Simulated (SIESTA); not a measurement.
LaAs:

```
CELL_PARAMETERS angstrom
0.00000 3.07550 3.07550
3.07550 0.00000 3.07550
3.07550 3.07550 0.00000
ATOMIC_POSITIONS crystal
La 0.50000 0.50000 0.50000
As 0.00000 0.00000 0.00000
```

| Item | Value |
| --- | --- |
| Program | SIESTA 5.4.2 |
| Task | single point |
| Functional | PBE |
| Potentials or basis | PseudoDojo 0.4 standard (PBE files) |
| Basis | DZP (energy shift 0.003 Ry; two zetas on semicore shells) |
| Grid cutoff | 800 Ry |
| Energy shift | 0.003 Ry |
| k mesh | 8 × 8 × 8 |
| Occupations | fermi-dirac, width 0.05 eV |
| Spin | no spin polarisation |

On this cell: pressure 2.4 GPa; largest force zero by symmetry; band gap on the k mesh none (metal or under the smearing width).

The same run follows on a disturbed copy (atoms moved at random, drawn with an rms of 0.05 Å):

```xyz
2
Lattice="0.0000 3.0755 3.0755 3.0755 0.0000 3.0755 3.0755 3.0755 0.0000" Properties=species:S:1:pos:R:3 pbc="T T T"
La    3.0823    3.0753    3.0294
As    0.0085    0.0486    0.0106
```

Question: What does the disturbed cell give?

Answer: The energy (extrapolated to zero smearing) moves by +5.9 meV/atom; pressure 2.5 GPa; largest force 0.318 eV/Å; band gap on the k mesh none (metal or under the smearing width).

Forces in eV/Å, atoms in the order of the input:
```
La   0.005  0.209  0.239
As  -0.005 -0.209 -0.239
```

Stress tensor (GPa, compression positive):
```
 2.33  0.00  0.00
 0.00  2.53 -0.10
 0.00 -0.10  2.60
```

Caveats: the basis of atomic orbitals isn't converged, which shifts pressures, moduli and gaps.

Timing: two timed runs behind this (PBE single point; inputs of 2 atoms) needed 58 s of wall time each, on one thread of Arm Neoverse V2. Launch command of the longer: `siesta LaAs.fdf > LaAs.out 2>&1`. The hosts were shared with other jobs, which can slow a run.
